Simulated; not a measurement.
**CuPd: equation of state with PBEsol**

The system is CuPd.

```
Pd Cu
1.0
     1.35458    0.78207    4.21895
    -1.35458    0.78207    4.21895
     0.00000   -1.56413    4.21895
Pd Cu
1 1
Direct
  0.50000 0.50000 0.50000
  0.00000 0.00000 0.00000
```

The cell comes from a database or a generator and needn't be the stable form of this composition.

| Property | Result |
| --- | --- |
| Program | unnamed code |
| Task | equation of state |
| Functional | PBEsol |
| Potentials or basis | built-in PAW |
| Cutoff | 420 eV |
| Density cutoff | 1680 eV |
| k mesh | 11 × 11 × 11 |
| Occupations | fermi-dirac, width 0.05 eV |
| Spin | no spin polarisation |

The equilibrium volume is 13.10 Å³/atom and the bulk modulus at fixed shape and positions is 186 GPa. The pressure derivative of the bulk modulus is 5.3.

Energy against volume, from the lowest point:
```tsv
volume (Å³/atom)	energy (meV/atom)
12.604	11.99
12.872	2.43
13.140	0.00
13.408	3.84
13.676	13.20
13.945	27.41
14.213	45.88
```

All runs of the series together: 16 s on 2 threads of Arm Neoverse V2 (shared host).

Caveat: the cell was scaled at fixed shape and fractional positions, which overstates the stiffness of a crystal with free parameters, most of all of layers and chains.
